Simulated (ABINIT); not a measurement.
# TlCl (Pm-3m) in ABINIT: a series of runs, part 3 of 3

ABINIT 10.8.3 (patched build). Earlier steps stand in the parts before.

**5. Single point, LDA (cell stretched)**

run.abi

```
pp_dirpath "./"
pseudos "Tl.upf, Cl.upf"

acell 3.9336286677 3.9336286677 3.9336286677 Angstrom
rprim
     1.0000000000     0.0000000000     0.0000000000
     0.0000000000     1.0000000000     0.0000000000
     0.0000000000     0.0000000000     1.0000000000
ntypat 2
znucl 81 17
natom 2
typat 1 2
xred
     0.0000000000     0.0000000000     0.0000000000
     0.5000000000     0.5000000000     0.5000000000
chkprim 0
chksymtnons 0
tolsym 1.0e-6

ecut 26.0

kptopt 1
ngkpt 5 5 5
nshiftk 1
shiftk 0.0 0.0 0.0

ixc 7

nband 14
occopt 3
tsmear 0.05 eV

nstep 100
tolvrs 1.0e-10

iomode 3
prtwf 0
prtden 0
prteig 0
prtebands 0
enunit 1
```

Potentials or basis: PseudoDojo NC SR LDA v0.4.1 standard.

Started as:

```console
$ abinit run.abi > log 2>&1
```

run.abo:

```text
.Version 10.8.3 of ABINIT
 Symmetries : space group Pm -3 m (#221); Bravais cP (primitive cubic)
================================================================================
 Values of the parameters that define the memory need of the present run
     intxc =       0    ionmov =       0      iscf =       7    lmnmax =       6
     lnmax =       6     mgfft =      36  mpssoang =       3    mqgrid =    3001
     natom =       2  nloc_mem =       1    nspden =       1   nspinor =       1
    nsppol =       1      nsym =      48    n1xccc =    2501    ntypat =       2
    occopt =       3   xclevel =       1
       mpw =        2620          nfft =       46656          nkpt =          10
================================================================================
================================================================================

--------------------------------------------------------------------------------
------------- Echo of variables that govern the present computation ------------
--------------------------------------------------------------------------------
 -outvars: echo values of preprocessed input variables --------
            acell      7.4334808630E+00  7.4334808630E+00  7.4334808630E+00 Bohr
              amu      2.04383300E+02  3.54527000E+01
          chkprim           0
      chksymtnons           0
             ecut      2.60000000E+01 Hartree
           enunit           1
              ixc           7
         kptrlatt        5    0    0      0    5    0      0    0    5
          kptrlen      3.71674043E+01
            natom           2
            nband          14
            ngfft          36      36      36
             nkpt          10
            nstep         100
             nsym          48
           ntypat           2
           occopt           3
           prtden           0
        prtebands           0
           prteig           0
            prtwf           0
          spgroup         221
           tolsym      1.00000000E-06
           tolvrs      1.00000000E-10
           tsmear      1.83746611E-03 Hartree
            typat      1  2
           xangst      0.0000000000E+00  0.0000000000E+00  0.0000000000E+00
                       1.9668143338E+00  1.9668143338E+00  1.9668143338E+00
            xcart      0.0000000000E+00  0.0000000000E+00  0.0000000000E+00
                       3.7167404315E+00  3.7167404315E+00  3.7167404315E+00
             xred      0.0000000000E+00  0.0000000000E+00  0.0000000000E+00
                       5.0000000000E-01  5.0000000000E-01  5.0000000000E-01
            znucl       81.00000   17.00000

================================================================================

 chkinp: Checking input parameters for consistency.

================================================================================
== DATASET  1 ==================================================================

--- !DatasetInfo
iteration_state: {dtset: 1, }
dimensions: {natom: 2, nkpt: 10, mband: 14, nsppol: 1, nspinor: 1, nspden: 1, mpw: 2620, }
cutoff_energies: {ecut:  26.0, pawecutdg:  -1.0, }
electrons: {nelect:   2.00000000E+01, charge:   0.00000000E+00, occopt:   3.00000000E+00, tsmear:   1.83746611E-03, }
meta: {optdriver: 0, ionmov: 0, optcell: 0, iscf: 7, paral_kgb: 0, }
...

 Exchange-correlation functional for the present dataset will be:
  LDA: Perdew-Wang 92 LSD fit to Ceperley-Alder data - ixc=7
  J.P.Perdew and Y.Wang, PRB 45, 13244 (1992)

 Real(R)+Recip(G) space primitive vectors, cartesian coordinates (Bohr,Bohr^-1):
 R(1)=  7.4334809  0.0000000  0.0000000  G(1)=  0.1345265  0.0000000  0.0000000
 R(2)=  0.0000000  7.4334809  0.0000000  G(2)=  0.0000000  0.1345265  0.0000000
 R(3)=  0.0000000  0.0000000  7.4334809  G(3)=  0.0000000  0.0000000  0.1345265
 Unit cell volume ucvol=  4.1074916E+02 bohr^3
 Angles (23,13,12)=  9.00000000E+01  9.00000000E+01  9.00000000E+01 degrees

 getcut: wavevector=  0.0000  0.0000  0.0000  ngfft=  36  36  36
         ecut(hartree)=     26.000   => boxcut(ratio)=   2.10988

--- Pseudopotential description ------------------------------------------------
- pspini: atom type   1  psp file is ./Tl.upf
12 -1012 2 -1 1936                            pspcod,pspxc,lmax,lloc,mmax
     nproj     2     2     2

- pspini: atom type   2  psp file is ./Cl.upf
12 -1012 2 -1 1016                            pspcod,pspxc,lmax,lloc,mmax
     nproj     2     2     2

   9.20243453E+02                                ecore*ucvol(ha*bohr**3)
--------------------------------------------------------------------------------

================================================================================

--- !BeginCycle
iteration_state: {dtset: 1, }
solver: {iscf: 7, nstep: 100, nline: 4, wfoptalg: 0, }
tolerances: {tolvrs: 1.00E-10, }
...

     iter   Etot(hartree)      deltaE(h)  residm     vres2
 ETOT  1  -76.904354278694    -7.690E+01 2.265E-01 1.239E+02
 ETOT  2  -77.124750264902    -2.204E-01 1.023E-02 2.586E+01
 ETOT  3  -77.134484381819    -9.734E-03 4.847E-03 1.330E+00
 ETOT  4  -77.134589169670    -1.048E-04 2.141E-03 1.463E-01
 ETOT  5  -77.134640682014    -5.151E-05 4.716E-04 9.177E-03
 ETOT  6  -77.134642089903    -1.408E-06 2.022E-04 1.328E-04
 ETOT  7  -77.134642112006    -2.210E-08 3.986E-05 5.039E-06
 ETOT  8  -77.134642113198    -1.192E-09 1.790E-05 2.844E-08
 ETOT  9  -77.134642113204    -5.684E-12 3.208E-06 2.014E-10
 ETOT 10  -77.134642113204    -2.274E-13 2.770E-06 8.144E-13

 At SCF step   10       vres2   =  8.14E-13 < tolvrs=  1.00E-10 =>converged.

 Cartesian components of stress tensor (hartree/bohr^3)
  sigma(1 1)=  1.58763533E-04  sigma(3 2)=  0.00000000E+00
  sigma(2 2)=  1.58763533E-04  sigma(3 1)=  0.00000000E+00
  sigma(3 3)=  1.58763533E-04  sigma(2 1)=  0.00000000E+00

--- !ResultsGS
iteration_state: {dtset: 1, }
comment   : Summary of ground state results
lattice_vectors:
- [  7.4334809,   0.0000000,   0.0000000, ]
- [  0.0000000,   7.4334809,   0.0000000, ]
- [  0.0000000,   0.0000000,   7.4334809, ]
lattice_lengths: [   7.43348,    7.43348,    7.43348, ]
lattice_angles: [ 90.000,  90.000,  90.000, ] # degrees, (23, 13, 12)
lattice_volume:   4.1074916E+02
convergence: {deltae: -2.274E-13, res2:  8.144E-13, residm:  2.770E-06, diffor: null, }
etotal    :  -7.71346421E+01
entropy   :   0.00000000E+00
fermie    :   7.85849826E-02
cartesian_stress_tensor: # hartree/bohr^3
- [  1.58763533E-04,   0.00000000E+00,   0.00000000E+00, ]
- [  0.00000000E+00,   1.58763533E-04,   0.00000000E+00, ]
- [  0.00000000E+00,   0.00000000E+00,   1.58763533E-04, ]
pressure_GPa:  -4.6710E+00
xred      :
- [  0.0000E+00,   0.0000E+00,   0.0000E+00, Tl]
- [  5.0000E-01,   5.0000E-01,   5.0000E-01, Cl]
cartesian_forces: # hartree/bohr
- [ -0.00000000E+00,  -0.00000000E+00,  -0.00000000E+00, ]
- [ -0.00000000E+00,  -0.00000000E+00,  -0.00000000E+00, ]
force_length_stats: {min:   0.00000000E+00, max:   0.00000000E+00, mean:   0.00000000E+00, }
...

 Integrated electronic density in atomic spheres:
 ------------------------------------------------
 Atom  Sphere_radius  Integrated_density
    1        2.00000          9.37078270
    2        2.00000          4.98015627
================================================================================

 ----iterations are completed or convergence reached----

 Mean square residual over all n,k,spin=   44.920E-09; max=  27.704E-07
 reduced coordinates (array xred) for    2 atoms
       0.000000000000      0.000000000000      0.000000000000
       0.500000000000      0.500000000000      0.500000000000
 rms dE/dt=  0.0000E+00; max dE/dt=  0.0000E+00; dE/dt below (all hartree)
    1       0.000000000000      0.000000000000      0.000000000000
    2       0.000000000000      0.000000000000      0.000000000000

 cartesian coordinates (angstrom) at end:
    1      0.00000000000000     0.00000000000000     0.00000000000000
    2      1.96681433385000     1.96681433385000     1.96681433385000

 cartesian forces (hartree/bohr) at end:
    1     -0.00000000000000    -0.00000000000000    -0.00000000000000
    2     -0.00000000000000    -0.00000000000000    -0.00000000000000
 frms,max,avg= 0.0000000E+00 0.0000000E+00   0.000E+00  0.000E+00  0.000E+00 h/b

 cartesian forces (eV/Angstrom) at end:
    1     -0.00000000000000    -0.00000000000000    -0.00000000000000
    2     -0.00000000000000    -0.00000000000000    -0.00000000000000
 frms,max,avg= 0.0000000E+00 0.0000000E+00   0.000E+00  0.000E+00  0.000E+00 e/A
 length scales=  7.433480862973  7.433480862973  7.433480862973 bohr
              =  3.933628667700  3.933628667700  3.933628667700 angstroms
 Fermi (or HOMO) energy (eV) =   2.13841   Average Vxc (eV)=  -9.47111
 Eigenvalues (   eV  ) for nkpt=  10  k points:
 kpt#   1, nband= 14, wtk=  0.00800, kpt=  0.0000  0.0000  0.0000 (reduced coord)
 -12.23257   -8.72263   -8.72263   -8.52242   -8.52242   -8.52242   -3.52951   -0.16791
  -0.16791   -0.16791    8.36570    8.36570    8.36576    8.76979
 prteigrs : prtvol=0 or 1, do not print more k-points.

--- !EnergyTerms
iteration_state     : {dtset: 1, }
comment             : Components of total free energy in Hartree
kinetic             :  3.68569399149576E+01
hartree             :  1.45078153153505E+01
xc                  : -2.33452534187116E+01
Ewald energy        : -5.14216160076428E+01
psp_core            :  2.24040252437119E+00
local_psp           : -4.76789027758527E+01
non_local_psp       : -8.29402766567610E+00
internal            : -7.71346421132040E+01
'-kT*entropy'       : -9.58810188560877E-15
total_energy        : -7.71346421132040E+01
total_energy_eV     : -2.09894053948791E+03
band_energy         : -4.33131083475983E+00
...

 Cartesian components of stress tensor (hartree/bohr^3)
  sigma(1 1)=  1.58763533E-04  sigma(3 2)=  0.00000000E+00
  sigma(2 2)=  1.58763533E-04  sigma(3 1)=  0.00000000E+00
  sigma(3 3)=  1.58763533E-04  sigma(2 1)=  0.00000000E+00

-Cartesian components of stress tensor (GPa)         [Pressure= -4.6710E+00 GPa]
- sigma(1 1)=  4.67098440E+00  sigma(3 2)=  0.00000000E+00
- sigma(2 2)=  4.67098440E+00  sigma(3 1)=  0.00000000E+00
- sigma(3 3)=  4.67098440E+00  sigma(2 1)=  0.00000000E+00

== END DATASET(S) ==============================================================
================================================================================

 -outvars: echo values of variables after computation  --------
            acell      7.4334808630E+00  7.4334808630E+00  7.4334808630E+00 Bohr
           etotal     -7.7134642113E+01
            fcart     -0.0000000000E+00 -0.0000000000E+00 -0.0000000000E+00
                      -0.0000000000E+00 -0.0000000000E+00 -0.0000000000E+00
           strten      1.5876353288E-04  1.5876353288E-04  1.5876353288E-04
                       0.0000000000E+00  0.0000000000E+00  0.0000000000E+00
           xangst      0.0000000000E+00  0.0000000000E+00  0.0000000000E+00
                       1.9668143338E+00  1.9668143338E+00  1.9668143338E+00
             xred      0.0000000000E+00  0.0000000000E+00  0.0000000000E+00
                       5.0000000000E-01  5.0000000000E-01  5.0000000000E-01
 Calculation completed.
```

Results:

```yaml
Free_energy: -2098.9405 eV
Pressure: -4.7 GPa
Band_gap_on_the_k_mesh: 2.76 eV, direct
Valence_electrons_inside_the_program's_atomic_spheres: Tl 9.37; Cl 4.98
```

Caveat: spin-orbit coupling is left out, which as a rule narrows the gap of such compounds by several tenths of an eV; an odd mesh through Γ misses points on the zone boundary, where band edges often lie.

**6. The runs side by side**

```csv
level,potentials or basis,cell,cutoff (eV),gap on the mesh (eV),pressure (GPa)
LDA,PseudoDojo NC SR LDA v0.4.1 standard,as given,707,2.74,-3.5
PBEsol,PseudoDojo NC SR PBEsol v0.4.1 standard,as given,735,2.81,-1.5
revPBE,PseudoDojo NC SR PBE v0.4.1 standard,as given,844,3.00,2.8
LDA,PseudoDojo NC SR LDA v0.4.1 standard,cell stretched,707,2.76,-4.7
```

Alike in all rows: task single point; no spin polarisation; k mesh 5 × 5 × 5; smearing fermi-dirac 0.05 eV.

Caveats: spin-orbit coupling is left out, which as a rule narrows the gap of such compounds by several tenths of an eV; an odd mesh through Γ misses points on the zone boundary, where band edges often lie; the cutoff is short for stress, so the pressure is rough (some runs); the potentials were made for another functional, which shifts forces and pressure (some runs).

Total energies depend on the potentials used, so only differences within one code and one set of settings carry meaning.
